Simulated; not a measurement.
# NbN: energies, forces and stress near the listed structure

A set of self-consistent runs on NbN under swapped elements, other functionals, to map its energy surface near the listed cell.

Computed with an electronic-structure code (DFT PBE, scalar-relativistic, plane waves, PAW, unless a step's input says otherwise).

## Step 1: The system as given

The structure is cubic, space group Fm-3m (No. 225). The conventional cell has a = 4.389 Å, b = 4.389 Å, c = 4.389 Å, α = 90.00°, β = 90.00°, γ = 90.00°. Nb (site symmetry m-3m) has 6 N at 2.19 Å as nearest neighbours. N (site symmetry m-3m) is surrounded by 6 Nb at 2.19 Å.

Coordinates:

```cif
data_structure
_symmetry_space_group_name_H-M 'Fm-3m'
_symmetry_Int_Tables_number 225
_cell_length_a 4.3890
_cell_length_b 4.3890
_cell_length_c 4.3890
_cell_angle_alpha 90.000
_cell_angle_beta 90.000
_cell_angle_gamma 90.000
_cell_volume 84.55
loop_
_atom_site_label
_atom_site_type_symbol
_atom_site_symmetry_multiplicity
_atom_site_Wyckoff_symbol
_atom_site_fract_x
_atom_site_fract_y
_atom_site_fract_z
_atom_site_occupancy
Nb1 Nb 4 b 0.50000 0.00000 0.00000 1
N1 N 4 a 0.00000 0.00000 0.00000 1
```

The structure comes from the Crystallography Open Database.

## Step 2: Substitution of an element: Nb → Mo, probe on a coarse mesh

The change: Mo takes all sites of Nb, and lengths are scaled by 0.974 as a first guess of the size; strain xx, yy, zz, yz, xz, xy = +1.4, +1.4, +1.4, +0.0, +0.0, +0.0 %.

input.yaml reads:

```yaml
crystal:
  lattice:
    - [0.0, 2.1687081816, 2.1687081816]
    - [2.1687081816, 0.0, 2.1687081816]
    - [2.1687081816, 2.1687081816, 0.0]
  atoms:
    - { symbol: Mo, position: [0.5, 0.5, 0.5], spin: 1.0 }
    - { symbol: "N", position: [0.0, 0.0, 0.0] }
basis:
  ecutwfc: 420
kpoints:
  mp_grid: { grid: [8, 8, 8] }
hamiltonian:
  xc: pbe
scf:
  occupations: { method: gaussian, width: 0.1 }
  lower_state_search: "off"
output:
  forces: true
  stress: true
  eigenvalues: true
  populations: true
magnetization:
  spin_polarized: true
```

On the command line:

```sh
$ dft run input.yaml --threads 1 --pin off --max-ram 1331MiB --backend cpu --events-out ev --progress --plain --runs-dir out
```

Standard output (excerpt; [...] marks lines left out):

```text
[...]
SCF converged after 17 iterations
Magnetization: -0.0000 μB (9.5000 up, 9.5000 down)
Absolute magnetization: 0.0000 μB (∫|ρ↑−ρ↓|, with the PAW one-centre terms)
Spin contamination: 0.0000 ħ² per cell (⟨S²⟩ above its minimum at these occupations)
Per-site moments (μB) at R_I (Å): [(-1.549592326747482e-6, 0.89459212491), (2.4521312802656356e-7, 0.89459212491)]
Free energy (F): -5340.056070 eV
[...]
E sigma→0 (E₀):  -5340.052723 eV
Entropy (-TS):   -0.006694 eV (-3.347 meV/atom)
Fermi energy:    21.213715 eV
[...]
--- Forces (eV/Å), atoms counted from 1 ---
  atom   1  Mo     0.00000000    -0.00000000     0.00000000
  atom   2  N     -0.00000000     0.00000000    -0.00000000
[...]
--- Stress (GPa, compression-positive) ---
       -0.337634       0.000000       0.000000
        0.000000      -0.337634       0.000000
       -0.000000      -0.000000      -0.337634
  P = ⅓ Tr σ = -0.3376 GPa (-3.376 kbar)
--- Band table (eV; the first three rows and the last of 58) ---
  k-point 0 ↑: bands = ["-41.2753", "-15.0567", "-15.0567", "-15.0567", "3.1478", "17.7740", "17.7740", "17.7740", "18.3618", "18.3618", "18.3618", "19.9483", "19.9483", "24.5135"]
[...]
--- Löwdin populations: 2 sites ---
  site symbol       q [e]    m [muB]
     0     Mo     13.2835    -0.0000
     1      N      5.6483     0.0000
  spilling = 0.003590 (of n_electrons = 19.000000)
```

Run time: 5.6 s. Hardware: 1 thread of an x86-64 CPU, shared host; peak memory 0.3 GiB.

Site by site:

```csv
atom,Löwdin electrons
Mo1,13.28
N2,5.65
```

## Step 3: One element swapped: Nb → Mo

input.yaml reads:

```yaml
crystal:
  lattice:
    - [0.0, 2.1687081816, 2.1687081816]
    - [2.1687081816, 0.0, 2.1687081816]
    - [2.1687081816, 2.1687081816, 0.0]
  atoms:
    - { symbol: Mo, position: [0.5, 0.5, 0.5] }
    - { symbol: "N", position: [0.0, 0.0, 0.0] }
basis:
  ecutwfc: 420
kpoints:
  mp_grid: { grid: [16, 16, 16] }
hamiltonian:
  xc: pbe
scf:
  occupations: { method: gaussian, width: 0.1 }
output:
  forces: true
  stress: true
  eigenvalues: true
```

On the command line:

```sh
$ dft run input.yaml --threads 1 --pin off --max-ram 1331MiB --backend cpu --events-out ev --progress --plain --runs-dir out
```

Standard output (excerpt; [...] marks lines left out):

```text
Warning: RAYON_NUM_THREADS=1 ignored (pool sized by the plan → 1); use --threads N
[...]
Pseudopotentials: kind: paw
Pseudopotential: Mo, paw, valence charge 14, recommended cutoff 420 eV (normal), Mo.paw
Pseudopotential: N, paw, valence charge 5, recommended cutoff 420 eV (normal), N.paw
Functional definition: PBE
[...]
Crystal: 2 atoms, lattice volume = 20.400 Å³
Basis set: ecut = 420 eV, 411 PW (Γ), exchange–correlation on 48×48×48 points (8 copies of the dense FFT grid, shifted against one another)
Bands: 14, of which v1, the nominal top of the filled ones, is band 10 counted from 1 (9 counted from 0)
Symmetry: 48 space group operations
Space group: Fm-3m (ITA 225), of the structure as read, at distance tolerance 2.7e-5 Å
k-points: 145 of 4096
[...]
SCF iter   1: F=—  HF=-5340.052857 eV  |F-HF|=—  |Δ(HF+E_count)|=         —  Δρ=2.79e-3  dr2=9.02e-4  ethr=1.77e-3  ⟨swp⟩=5.1  Hψ=10368  notcnv=0
[...]
SCF iter   6: F=-5340.053611 eV  HF=-5340.053611 eV  |F-HF|=3.32e-9  |Δ(HF+E_count)|=   1.54e-8  Δρ=7.67e-6  dr2=4.91e-9  ethr=3.53e-10  ⟨swp⟩=3.1  Hψ=7267  notcnv=0
[...]
SCF converged after 6 iterations
Free energy (F): -5340.053611 eV
[...]
E sigma→0 (E₀):  -5340.050169 eV
Entropy (-TS):   -0.006885 eV (-3.443 meV/atom)
Fermi energy:    21.114344 eV
[...]
--- Forces (eV/Å), atoms counted from 1 ---
  atom   1  Mo     0.00000000    -0.00000000     0.00000000
  atom   2  N     -0.00000000     0.00000000    -0.00000000
[...]
--- Stress (GPa, compression-positive) ---
       -0.494386       0.000000      -0.000000
        0.000000      -0.494386      -0.000000
        0.000000      -0.000000      -0.494386
  P = ⅓ Tr σ = -0.4944 GPa (-4.944 kbar)
--- Band table (eV; the first three rows and the last of 145) ---
  k-point 0: bands = ["-41.2932", "-15.0731", "-15.0731", "-15.0731", "3.1640", "17.7953", "17.7953", "17.7953", "18.3524", "18.3524", "18.3524", "19.9395", "19.9395", "24.5195"]
[...]
```

It took 5.2 s on 1 thread of an x86-64 CPU, shared host; peak memory 0.35 GiB.

## Step 4: Changing settings: ecutwfc 25.7 Ry, xc r2scan

input.yaml: that of step 3 with these lines changed.

```diff
@@ -9,3 +9,3 @@
 basis:
-  ecutwfc: 420
+  ecutwfc: "25.7 Ry"
 kpoints:
@@ -13,3 +13,3 @@
 hamiltonian:
-  xc: pbe
+  xc: r2scan
 scf:
@@ -18,3 +18,3 @@
   forces: true
+  eigenvalues: true
   stress: true
-  eigenvalues: true
```

On the command line:

```sh
$ dft run input.yaml --threads 1 --pin off --max-ram 1331MiB --backend cpu --events-out ev --progress --plain --runs-dir out
```

Standard output (excerpt; [...] marks lines left out):

```text
Warning: basis.ecutwfc = 349.6663132609458 eV is below the records' recommended 500 eV, and the density's cutoff is lower with it unless basis.ecutrho_ratio is high enough to keep the records' density cutoff: compare with a run at a higher cutoff
Warning: RAYON_NUM_THREADS=1 ignored (pool sized by the plan → 1); use --threads N
[...]
[... 1 set-up line as earlier in the session ...]
Pseudopotential: Mo, paw, valence charge 14, recommended cutoff 500 eV (meta_gga), Mo.paw
Pseudopotential: N, paw, valence charge 5, recommended cutoff 500 eV (meta_gga), N.paw
Functional definition: r2SCAN
[...]
Crystal: 2 atoms, lattice volume = 20.400 Å³
Basis set: ecut = 349.6663132609458 eV, 307 PW (Γ), exchange–correlation on 80×80×80 points (64 copies of the dense FFT grid, shifted against one another)
Bands: 14, of which v1, the nominal top of the filled ones, is band 10 counted from 1 (9 counted from 0)
[... 2 set-up lines as earlier in the session ...]
k-points: 145 of 4096
[...]
SCF iter   1: F=—  HF=-5352.476955 eV  |F-HF|=—  |Δ(HF+E_count)|=         —  Δρ=1.17e-2  dr2=2.12e-2  dr2_τ=1.29e-1  ethr=1.77e-3  ⟨swp⟩=5.1  Hψ=10695  notcnv=0
[...]
SCF iter   6: F=-5352.517429 eV  HF=-5352.517429 eV  |F-HF|=6.94e-8  |Δ(HF+E_count)|=   3.06e-8  Δρ=2.63e-5  dr2=8.22e-8  dr2_τ=2.47e-8  ethr=5.26e-10  ⟨swp⟩=4.2  Hψ=8792  notcnv=0
[...]
SCF converged after 6 iterations
Free energy (F): -5352.517429 eV
[...]
E sigma→0 (E₀):  -5352.513667 eV
Entropy (-TS):   -0.007524 eV (-3.762 meV/atom)
Fermi energy:    21.162046 eV
[...]
--- Forces (eV/Å), atoms counted from 1 ---
  atom   1  Mo     0.00000000    -0.00000000     0.00000000
  atom   2  N     -0.00000000     0.00000000    -0.00000000
[...]
--- Stress (GPa, compression-positive) ---
       -3.003928       0.000000      -0.000000
        0.000000      -3.003928       0.000000
       -0.000000      -0.000000      -3.003928
  P = ⅓ Tr σ = -3.0039 GPa (-30.039 kbar)
--- Band table (eV; the first three rows and the last of 145) ---
  k-point 0: bands = ["-43.2542", "-16.2887", "-16.2887", "-16.2887", "2.1505", "17.6019", "17.6019", "17.6019", "18.3081", "18.3081", "18.3081", "20.0856", "20.0856", "25.0505"]
[...]
```

Run time: 7 s. Hardware: 1 thread of an x86-64 CPU, shared host; peak memory 0.35 GiB.

```csv
run,ending,energy change,pressure (GPa),gap (eV),force (eV/Å),cycles,time
step 3,converged,-,-0.5,0.00,0.00,6,5.2 s
variant,converged,not comparable,-3.0,0.00,0.00,6,7 s
```

Total energies don't compare across a change of functional; the pressure goes from -0.5 to -3.0 GPa. The cutoff changed too. The cutoff is under what these potentials recommend, as the log warns, so basis error is mixed in.

## Step 5: Functional and cell changed: PBEsol

What differs from the listed cell: strain xx, yy, zz, yz, xz, xy = +1.1, +1.1, +1.1, +0.0, +0.0, +0.0 %.

input.yaml reads:

```yaml
crystal:
  lattice:
    - [0.0, 2.218793115, 2.218793115]
    - [2.218793115, 0.0, 2.218793115]
    - [2.218793115, 2.218793115, 0.0]
  atoms:
    - { symbol: Nb, position: [0.5, 0.5, 0.5] }
    - { symbol: "N", position: [0.0, 0.0, 0.0] }
basis:
  ecutwfc: 420
kpoints:
  mp_grid: { grid: [16, 16, 16] }
hamiltonian:
  xc: pbesol
scf:
  occupations: { method: gaussian, width: 0.1 }
output:
  forces: true
  stress: true
  eigenvalues: true
```

On the command line:

```sh
$ dft run input.yaml --threads 1 --pin off --max-ram 1331MiB --backend cpu --events-out ev --progress --plain --runs-dir out
```

Standard output (excerpt; [...] marks lines left out):

```text
Warning: RAYON_NUM_THREADS=1 ignored (pool sized by the plan → 1); use --threads N
[...]
[... 1 set-up line as earlier in the session ...]
Pseudopotential: Nb, paw, valence charge 13, recommended cutoff 420 eV (normal), Nb.paw
[... 1 set-up line as earlier in the session ...]
Functional definition: PBEsol
[...]
Crystal: 2 atoms, lattice volume = 21.846 Å³
Basis set: ecut = 420 eV, 411 PW (Γ), exchange–correlation on 48×48×48 points (8 copies of the dense FFT grid, shifted against one another)
Bands: 13, of which v1, the nominal top of the filled ones, is band 9 counted from 1 (8 counted from 0)
[... 1 set-up line as earlier in the session ...]
Space group: Fm-3m (ITA 225), of the structure as read, at distance tolerance 2.8e-5 Å
k-points: 145 of 4096
[...]
SCF iter   1: F=—  HF=-4876.225982 eV  |F-HF|=—  |Δ(HF+E_count)|=         —  Δρ=1.18e-2  dr2=3.01e-2  ethr=1.77e-3  ⟨swp⟩=5.1  Hψ=22011  notcnv=0  defer=13
[...]
SCF iter   6: F=-4876.218220 eV  HF=-4876.218220 eV  |F-HF|=7.91e-11  |Δ(HF+E_count)|=   8.16e-9  Δρ=1.38e-6  dr2=8.38e-11  ethr=1.81e-10  ⟨swp⟩=5.3  Hψ=10289  notcnv=0
[...]
SCF converged after 6 iterations
Free energy (F): -4876.218220 eV
[...]
E sigma→0 (E₀):  -4876.214998 eV
Entropy (-TS):   -0.006443 eV (-3.221 meV/atom)
Fermi energy:    19.791592 eV
[...]
--- Forces (eV/Å), atoms counted from 1 ---
  atom   1  Nb     0.00000000    -0.00000000    -0.00000000
  atom   2  N     -0.00000000     0.00000000     0.00000000
[...]
--- Stress (GPa, compression-positive) ---
      -11.912567       0.000000       0.000000
        0.000000     -11.912567       0.000000
        0.000000       0.000000     -11.912567
  P = ⅓ Tr σ = -11.9126 GPa (-119.126 kbar)
--- Band table (eV; the first three rows and the last of 145) ---
  k-point 0: bands = ["-36.4961", "-12.2158", "-12.2158", "-12.2158", "2.4171", "16.5510", "16.5510", "16.5510", "17.8386", "17.8386", "17.8386", "19.6205", "19.6205", "22.7299", "29.0967", "41.9554", "41.9554"]
[...]
```

Run time: 7.6 s. Hardware: 1 thread of an x86-64 CPU, shared host; peak memory 0.36 GiB.

## Step 6: Summary of results

```
step                                 case  energy (meV/atom)  pressure (GPa)  largest force (eV/Å)  gap on the mesh (eV)
   3         one element swapped: Nb → Mo                n/a            -0.5                  0.00                  0.00
   5  functional and cell changed: PBEsol                n/a           -11.9                  0.00                  0.00
```

Other atoms or functionals have another zero of energy (n/a). A gap of 0.00 means a metal on the mesh.

Spin polarisation was off, and a magnetic state may lie lower.
